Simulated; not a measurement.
The system is ZrTiN2.

```
Zr Ti N
1.0
     1.57391    0.90870    5.11815
    -1.57391    0.90870    5.11815
     0.00000   -1.81740    5.11815
Zr Ti N
1 1 2
Direct
  0.50000 0.50000 0.50000
  0.00000 0.00000 0.00000
  0.25633 0.25633 0.25633
  0.74367 0.74367 0.74367
```

The cell comes from a database or a generator and needn't be the stable form of this composition.

- Program: an electronic-structure code
- Task: relaxation of cell and atoms
- Functional: PBEsol
- Potentials or basis: built-in PAW
- Cutoff: 420 eV (not typed: the program's choice for these potentials)
- k mesh: 10 × 10 × 10
- Occupations: fermi-dirac, width 0.05 eV
- Spin: no spin polarisation

At the start: volume 10.98 Å³/atom.

Question: How do energy, volume and symmetry change on relaxing?

Answer: It ends after 8 steps and the volume is 10.55 Å³/atom (-3.9 %); space group R-3m (No. 166, to 0.05 Å).

The path:
```csv
step,energy change (eV),largest force (eV/Å),volume (Å³)
1,0.0000,0.2016,43.92
2,-0.0556,0.2402,41.75
3,-0.0623,0.0317,42.29
4,-0.0625,0.0261,42.27
5,-0.0628,0.0000,42.23
6,-0.0589,0.0006,42.23
7,-0.0590,0.0001,42.21
8,-0.0589,0.0001,42.21
```

Final structure:
```
Zr Ti N
1.0
     1.55193    0.89601    5.05859
    -1.55193    0.89601    5.05859
     0.00000   -1.79202    5.05859
Zr Ti N
1 1 2
Direct
  0.50000 0.50000 0.50000
  0.00000 0.00000 0.00000
  0.25590 0.25590 0.25590
  0.74410 0.74410 0.74410
```

Caveat: the plane-wave basis is chosen anew once the cell has moved, so the energies of steps on either side of that aren't comparable; the pressure holds a Pulay correction of +0.4 GPa for the finite cutoff; the PAW data sets come from PBE, with cores solved anew for the run's functional, which leaves a small shift of forces and pressure.

Cost: the PBEsol cell relaxation behind this (4 atoms in its input) took 30 s (wall time) on 2 threads of Arm Neoverse V1, with a peak memory of 0.43 GiB. Launch command: `dft run input.yaml --threads 2 --pin off --max-ram 5632MiB --backend cpu --events-out ev --progress --plain --runs-dir out`. The host was shared with other jobs. The program was a development build.
